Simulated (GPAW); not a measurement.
A run of GPAW 26.7.0:

run.py

```python
from ase import Atoms
from ase.dft.bandgap import bandgap
from ase.io import write
from ase.units import GPa
from gpaw import GPAW, PW

atoms = Atoms(['Cu', 'Ni', 'O', 'O'],
              cell=[[2.746386, -1.432366, 0.0],
                    [2.746386, 1.432366, 0.0],
                    [-2.724884, 0.0, 5.002799]],
              scaled_positions=[[0.0, 0.0, 0.0],
                                [0.0, 0.0, 0.5],
                                [0.429076, 0.429076, 0.731299],
                                [0.570924, 0.570924, 0.268701]],
              pbc=True)
atoms.set_initial_magnetic_moments([1.6, 2.0, 0.0, 0.0])

calc = GPAW(mode=PW(600),
            xc='LDA',
            kpts={'size': (7, 7, 4), 'gamma': True},
            occupations={'name': 'fermi-dirac', 'width': 0.05},
            nbands=36,
            maxiter=120,
            txt='gpaw.txt')
atoms.calc = calc
energy = atoms.get_potential_energy()
forces = atoms.get_forces()
stress = atoms.get_stress()
calc.write('gs.gpw')
write('result.traj', atoms)
print(f'Energy: {energy:.6f} eV')
print('Forces (eV/A):')
print(forces.round(4))
print('Stress (GPa):', (stress / GPa).round(3))
print('Moments:', calc.get_magnetic_moments().round(3))
print('Fermi level:', round(calc.get_fermi_level(), 4), 'eV')
print(f'Gap: {bandgap(calc)[0]:.4f} eV, direct: {bandgap(calc, direct=True)[0]:.4f} eV')
```

Potentials or basis: the program's PAW data sets (release 1.2.1) made for this functional, pw.

Run with:

```sh
$ OMP_NUM_THREADS=1 python run.py
```

Hardware: 1 thread of Arm Neoverse V2, on a shared host.

Task: Estimate the wall time of this run.

Result: It took 3 min on 1 thread of Arm Neoverse V2 (shared host), peak memory 0.26 GiB. Counts: scf iterations 15, plane waves 1327, bands 36, k points 60.
